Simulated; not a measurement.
# CaP$_{2}$Pd$_{2}$: projected DOS by orbital

```
CELL_PARAMETERS angstrom
-2.07773 2.07773 4.83534
2.07773 -2.07773 4.83534
2.07773 2.07773 -4.83534
ATOMIC_POSITIONS crystal
Ca 0.00000 0.00000 0.00000
P 0.61190 0.61190 0.00000
P 0.38810 0.38810 0.00000
Pd 0.75000 0.25000 0.50000
Pd 0.25000 0.75000 0.50000
```

Atom numbers follow the list: Ca1, P2, P3, Pd4, Pd5.

Structure from Materials Project entry mp-6926 (possibly hypothetical), not relaxed further.

Spin polarisation is left out, and whether a magnetic state lies lower isn't shown here.

Level of theory: DFT, r2SCAN, all-electron LAPW, scalar-relativistic.

The runs use a Γ-centred 10×10×10 k mesh, Fermi–Dirac smearing of 0.03 eV, basis error target 1 meV/atom, no spin polarisation.

States per eV for one atom of each kind, in 0.4 eV bins named by their centres, from the Fermi level, projected on a minimal set of Löwdin-orthogonalised atomic shells; orbitals are real harmonics on the Cartesian axes, equal curves share a column, and empty bins are left out, as is all above 4.4 eV, near the top of the computed bands.

Pd4 4d:

```
# E all dz2 dxz=dyz dx2-y2 dxy
-13.9 0.01 0.00 0.00 0.01 0.00
-13.5 0.12 0.00 0.04 0.04 0.00
-11.1 0.03 0.01 0.01 0.01 0.00
-10.7 0.16 0.01 0.04 0.07 0.00
-10.3 0.14 0.00 0.04 0.06 0.00
-7.5 0.02 0.02 0.00 0.00 0.00
-7.1 0.16 0.06 0.00 0.08 0.01
-6.7 0.40 0.04 0.03 0.18 0.13
-6.3 0.70 0.10 0.15 0.15 0.16
-5.9 0.98 0.05 0.32 0.08 0.21
-5.5 0.66 0.01 0.25 0.02 0.12
-5.1 0.89 0.05 0.20 0.16 0.28
-4.7 2.17 0.15 0.42 0.56 0.63
-4.3 2.10 0.40 0.28 0.28 0.86
-3.9 2.68 1.13 0.47 0.22 0.39
-3.5 2.81 1.41 0.45 0.25 0.24
-3.1 3.46 0.80 0.64 1.08 0.29
-2.7 1.57 0.10 0.35 0.52 0.24
-2.3 0.84 0.04 0.20 0.29 0.11
-1.9 0.78 0.05 0.22 0.22 0.07
-1.5 0.64 0.07 0.13 0.14 0.16
-1.1 0.96 0.11 0.17 0.08 0.43
-0.7 0.60 0.13 0.08 0.07 0.24
-0.3 0.45 0.07 0.07 0.05 0.18
0.1 0.31 0.03 0.07 0.05 0.09
0.5 0.18 0.01 0.05 0.02 0.05
0.9 0.13 0.01 0.04 0.01 0.03
1.3 0.10 0.00 0.03 0.00 0.02
1.7 0.07 0.01 0.02 0.00 0.01
2.1 0.09 0.02 0.03 0.01 0.00
2.5 0.07 0.02 0.02 0.02 0.00
2.9 0.05 0.01 0.01 0.02 0.00
3.3 0.05 0.01 0.01 0.02 0.00
3.7 0.07 0.01 0.01 0.04 0.00
4.1 0.08 0.01 0.02 0.03 0.00
```

P2 3p:

```
# E all pz px=py
-13.9 0.03 0.02 0.00
-13.5 0.15 0.14 0.00
-11.5 0.02 0.02 0.00
-11.1 0.09 0.09 0.00
-10.7 0.22 0.21 0.01
-10.3 0.13 0.13 0.00
-7.5 0.05 0.05 0.00
-7.1 0.32 0.27 0.02
-6.7 0.94 0.44 0.25
-6.3 1.13 0.42 0.36
-5.9 1.15 0.31 0.42
-5.5 0.64 0.08 0.28
-5.1 0.73 0.01 0.36
-4.7 0.90 0.01 0.45
-4.3 0.30 0.05 0.13
-3.9 0.33 0.07 0.13
-3.5 0.33 0.11 0.11
-3.1 0.23 0.05 0.09
-2.7 0.15 0.03 0.06
-2.3 0.22 0.03 0.10
-1.9 0.32 0.05 0.14
-1.5 0.35 0.05 0.15
-1.1 0.54 0.06 0.24
-0.7 0.46 0.08 0.19
-0.3 0.45 0.05 0.20
0.1 0.41 0.04 0.18
0.5 0.31 0.02 0.15
0.9 0.26 0.01 0.13
1.3 0.22 0.01 0.11
1.7 0.18 0.04 0.07
2.1 0.37 0.27 0.05
2.5 0.26 0.18 0.04
2.9 0.14 0.10 0.02
3.3 0.12 0.09 0.02
3.7 0.15 0.11 0.02
4.1 0.19 0.12 0.04
```

Ca1 4s:

```
# E all
-13.9 0.19
-13.5 0.16
-11.1 0.01
-10.7 0.02
-10.3 0.01
-7.5 0.01
-7.1 0.05
-6.7 0.15
-6.3 0.12
-5.9 0.05
-5.5 0.01
-5.1 0.02
-4.7 0.01
-4.3 0.09
-3.9 0.09
-3.5 0.06
-3.1 0.07
-2.7 0.04
-2.3 0.02
-1.9 0.03
-1.5 0.04
-1.1 0.04
-0.7 0.03
-0.3 0.01
0.1 0.01
0.5 0.01
1.7 0.02
2.1 0.11
2.5 0.11
2.9 0.23
3.3 0.21
3.7 0.17
4.1 0.30
```

P2 3s:

```
# E all
-13.9 0.36
-13.5 1.62
-11.5 0.04
-11.1 0.24
-10.7 0.78
-10.3 0.57
-6.7 0.01
-6.3 0.01
-5.9 0.01
-4.7 0.03
-4.3 0.04
-3.9 0.05
-3.5 0.04
-3.1 0.04
-2.7 0.02
-2.3 0.06
-1.9 0.10
-1.5 0.05
-1.1 0.04
-0.7 0.04
-0.3 0.04
0.1 0.03
0.5 0.02
0.9 0.01
1.3 0.01
1.7 0.03
2.1 0.13
2.5 0.09
2.9 0.09
3.3 0.06
3.7 0.04
4.1 0.03
```

Time and hardware: the run behind this (5 atoms in its input) took 2 min on 2 threads of Arm Neoverse V2. The command was `dft run input.yaml --threads 2 --pin off --max-ram 6144MiB --backend cpu --events-out ev --progress --plain --runs-dir out`. The host was shared, so the time is rough. The program was a development build.
